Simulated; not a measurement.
A sound run on GdCd₂ (P6/mmm), volume scaled by 1.05, no spin polarisation (DFT, PBEsol, PAW with the program's default frozen-core files, scalar-relativistic):

```yaml
crystal:
  lattice:
    - [5.0460416072, 0.0, 0.0]
    - [-2.5230208036, 4.3700002204, 0.0]
    - [0.0, 0.0, 3.5378748782]
  atoms:
    - { symbol: Gd, position: [0.0, 0.0, 0.0] }
    - { symbol: Cd, position: [0.6666666667, 0.3333333333, 0.5] }
    - { symbol: Cd, position: [0.3333333333, 0.6666666667, 0.5] }
kpoints:
  mp_grid: { grid: [8, 8, 10] }
scf:
  occupations: { method: fermi_dirac, width: 0.03 }
hamiltonian:
  xc: pbesol
  pseudopotentials: { kind: paw }
output:
  forces: true
  stress: true
  eigenvalues: true
```

It converged in 13 iterations. The run has no spin polarisation. Pressure -4.35 GPa.

The input is then changed, output keys apart:

```diff
-    - [5.0460416072, 0.0, 0.0]
-    - [-2.5230208036, 4.3700002204, 0.0]
-    - [0.0, 0.0, 3.5378748782]
+    - [9.53563653, 0.0, 0.0]
+    - [-4.76781826, 8.25810347, 0.0]
+    - [0.0, 0.0, 6.6856145]
+  max_iter: 80
```

**Question.** What happens?

**Answer.** The calculation finished and met its thresholds. Free energy -25583.4697 eV against -25589.6894 eV, cell moment 0.00 μB, pressure -0.15 GPa. These settings were drawn wide on purpose, so the numbers show their effect and aren't offered as converged values. The fault put in on purpose is a lattice typed in bohr; the log may name another complaint first.
```
band count auto-derived: 36 (N_el = 58.0; filled up to band 29; 35 by the electrons, moments and atoms)
Engine: dft
Pseudopotentials: kind: paw
Pseudopotential: Gd, paw, valence charge 18, recommended cutoff 420 eV (normal), Gd.paw
Pseudopotential: Cd, paw, valence charge 20, recommended cutoff 420 eV (normal), Cd.paw
Functional definition: PBEsol
  exchange = pbesol_x
  correlation = pbesol_c
Crystal: 3 atoms, lattice volume = 526.467 Å³
Basis set: ecut = 420 eV, 10295 PW (Γ), exchange–correlation on 128×128×90 points (8 copies of the dense FFT grid, shifted against one another)
Bands: 36, of which v1, the nominal top of the filled ones, is band 29 counted from 1 (28 counted from 0)
Symmetry: 24 space group operations
Space group: P6/mmm (ITA 191), of the structure as read, at distance tolerance 8.1e-5 Å
k-points: 60 of 640
Non-local potential: Gd, projectors of the file, l = 0: 3, l = 1: 2, l = 2: 2, l = 3: 3
[...]
--- Forces (eV/Å), atoms counted from 1 ---
  atom   1  Gd    -0.00000000     0.00000000     0.00000000
  atom   2  Cd    -0.00000000     0.00000000     0.00000000
  atom   3  Cd     0.00000000     0.00000000    -0.00000000
  max |Σ_I F_I| component: 1.73e-18 eV/Å
--- Stress (GPa, compression-positive) ---
       -0.138903       0.000000      -0.000000
        0.000000      -0.138903       0.000000
       -0.000000       0.000000      -0.170471
  P = ⅓ Tr σ = -0.1494 GPa (-1.494 kbar)
--- Band table (eV; the first three rows and the last of 60) ---
  k-point 0: bands = ["-103.0826", "-103.0826", "-64.1742", "-64.1742", "-64.1732", "-64.1732", "-64.1732", "-64.1732", "-43.5946", "-21.8234", "-21.8234", "-21.8176", "-9.0500", "-9.0484", "-9.0484", "-9.0479", "-9.0479", "-9.0470", "-9.0470", "-9.0469", "-9.0453", "-9.0453", "-3.2736", "-2.8615", "-1.1731", "-0.4373", "-0.4373", "-0.4362", "-0.4362", "-0.4360", "-0.4360", "-0.4351", "0.6877", "0 …
  k-point 1: bands = ["-103.0826", "-103.0826", "-64.1742", "-64.1742", "-64.1732", "-64.1732", "-64.1732", "-64.1732", "-43.5946", "-21.8234", "-21.8234", "-21.8176", "-9.0499", "-9.0484", "-9.0484", "-9.0479", "-9.0479", "-9.0470", "-9.0470", "-9.0468", "-9.0453", "-9.0453", "-3.2655", "-2.8568", "-1.1579", "-0.4371", "-0.4371", "-0.4362", "-0.4362", "-0.4361", "-0.4361", "-0.4352", "0.7091", "0 …
  k-point 2: bands = ["-103.0826", "-103.0826", "-64.1742", "-64.1742", "-64.1732", "-64.1732", "-64.1732", "-64.1732", "-43.5946", "-21.8234", "-21.8234", "-21.8177", "-9.0497", "-9.0485", "-9.0485", "-9.0479", "-9.0479", "-9.0470", "-9.0470", "-9.0466", "-9.0452", "-9.0452", "-3.2439", "-2.8445", "-1.1184", "-0.4366", "-0.4366", "-0.4364", "-0.4364", "-0.4363", "-0.4362", "-0.4356", "0.7714", "0 …
  k-point 59: bands = ["-103.0826", "-103.0826", "-64.1742", "-64.1742", "-64.1732", "-64.1732", "-64.1732", "-64.1732", "-43.5946", "-21.8234", "-21.8234", "-21.8178", "-9.0495", "-9.0489", "-9.0489", "-9.0488", "-9.0480", "-9.0478", "-9.0470", "-9.0455", "-9.0451", "-9.0436", "-3.0336", "-2.9828", "-0.9185", "-0.4380", "-0.4366", "-0.4365", "-0.4363", "-0.4363", "-0.4354", "-0.4353", "0.3730", " …
```

Run times: of two timed runs behind this (inputs of 3 atoms), the shorter took 11 s of wall time and the longer 26 s, on 2 threads of Intel Xeon Platinum 8375C (Ice Lake). Launch command: `dft run input.yaml --threads 2 --pin off --max-ram 6144MiB --backend cpu --events-out ev --progress --plain --runs-dir out`. The hosts were shared, so the times are rough. The program was a development build.
